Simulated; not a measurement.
COS in its lowest state found on the top face of a (100) slab of Al (Fm-3m (No. 225)), 4 planes, outer planes Al (top) and Al (bottom); 1 a cell of 71.38 Å², its atoms last:

```
CELL_PARAMETERS angstrom
8.44864 0.00000 0.00000
0.00000 8.44864 0.00000
0.00000 0.00000 23.97409
ATOMIC_POSITIONS crystal
Al 0.16667 0.16667 0.33369
Al 0.16667 0.50000 0.33369
Al 0.16667 0.83333 0.33369
Al 0.50000 0.16667 0.33369
Al 0.50000 0.50000 0.33369
Al 0.50000 0.83333 0.33369
Al 0.83333 0.16667 0.33369
Al 0.83333 0.50000 0.33369
Al 0.83333 0.83333 0.33369
Al 0.33333 0.33333 0.41676
Al 0.33333 0.66667 0.41676
Al 0.33333 0.00000 0.41676
Al 0.66667 0.33333 0.41676
Al 0.66667 0.66667 0.41676
Al 0.66667 0.00000 0.41676
Al 0.00000 0.33333 0.41676
Al 0.00000 0.66667 0.41676
Al 0.00000 0.00000 0.41676
Al 0.50022 0.50012 0.50913
Al 0.50007 0.83340 0.50896
Al 0.50009 0.16685 0.50895
Al 0.83339 0.50012 0.50914
Al 0.83342 0.83336 0.50892
Al 0.83343 0.16689 0.50891
Al 0.16676 0.50014 0.50916
Al 0.16685 0.83342 0.50908
Al 0.16685 0.16695 0.50904
Al 0.66678 0.66660 0.59657
Al 0.66681 0.00004 0.59670
Al 0.66678 0.33291 0.59671
Al 0.00000 0.66707 0.59687
Al 0.00001 0.00026 0.59627
Al 0.00018 0.33348 0.59686
Al 0.33358 0.66708 0.59690
Al 0.33364 0.00024 0.59648
Al 0.33345 0.33354 0.59686
O 0.96024 0.96749 0.75619
C 0.82362 0.96556 0.74866
S 0.64083 0.96306 0.73718
```

The calculation used DFT PBE+D3(BJ), scalar-relativistic, plane waves, PAW. Plane waves to 420 eV, a k mesh through Γ of 3×3×1 on the computed 39-atom cell and Gaussian smearing (0.10 eV); no spin polarisation. A dipole correction removes the field between periodic images along c.

The clean top face has a work function of 4.34 eV. Adsorption changes the slab's dipole along +c by Δp = +0.0265 e·Å a cell (+0.13 D an adsorbate).

(1) What change of work function does the Helmholtz equation give?

(2) How does that compare with the calculation?

(3) What does the sign say about the electrons?

Spin polarisation was left out, and a magnetic state may lie lower.

Results:

(1) A sheet of dipoles makes a step in an electron's potential energy of −e·Δp/(ε0·A), and e/ε0 = 180.95 eV·Å for Δp in e·Å: −180.95 × (0.0265)/71.38 = -0.07 eV. This is the change of φ(top) − φ(bottom). If the bottom face is unmoved, φ(top) becomes 4.27 eV.

(2) φ(top) changes by -0.06 eV and φ(bottom) by +0.01 eV, so their difference changes by -0.07 eV. The bottom face hardly moves.

(3) The change of dipole points out of the surface, so the work function falls. The molecule's own dipole can set this sign. Δp also holds the adsorbate's own dipole and the moves of the surface atoms, so it isn't a charge transfer alone.

Wall-clock times, where recorded: PBE+D3(BJ) cell relaxation, 2.6 s on 2 threads; PBE+D3(BJ) single point (3 runs, 3 to 39 atoms), 5.9 to 28 s each on 4 threads; PBE+D3(BJ) relaxation (5 runs, 3 to 39 atoms), 15 s to 8.7 min each on 4 threads. They ran on various Arm Neoverse and Intel Xeon processors. Launch command of the longest: `dft run input.yaml --threads 4 --pin off --max-ram 10240MiB --backend cpu --events-out ev --progress --plain --runs-dir out`. This isn't a like-for-like benchmark. The hosts were shared, so the times are rough. The program was a development build.
